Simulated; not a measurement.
# Property card for Sn

Level of theory: DFT PBE, scalar-relativistic, plane waves, PAW.

Settings: cutoff 420 eV, Γ-centred mesh 14×14×14 on the computed 2-atom cell, Gaussian smearing of 0.10 eV; no spin polarisation.

The structure is relaxed at this level of theory with its symmetry kept.

```
Sn
1.0
    -2.96432    2.96432    1.61635
     2.96432   -2.96432    1.61635
     2.96432    2.96432   -1.61635
Sn
2
Direct
  0.75000 0.25000 0.50000
  0.00000 0.00000 0.00000
```

| Quantity | Value |
| --- | --- |
| Space group | I4_1/amd (No. 141) |
| Volume per atom | 28.41 Å³ |
| Formation energy from the elements' standard states (uncorrected) | +0.044 eV/atom |
| Kohn–Sham band gap | none (metal) |
| Density of states at the Fermi level | 1.00 states/eV per cell |
| Löwdin character within 0.5 eV of the Fermi level | Sn 5p 83 %, Sn 5s 15 % |
| Bulk modulus | 47 GPa |
| Its pressure derivative | 5.0 |
| Bader charges (e) | Sn (2 in the cell) 0.00 |

Time and hardware: 10 of the runs behind this (inputs of 2 atoms) needed 6.6 to 90 s of wall time each (median 13 s), on one thread of AMD EPYC 9R45 (Zen 5) or Intel Xeon Platinum 8259CL (Skylake/Cascade Lake), where recorded. Some hosts were shared, and the program was a development build.
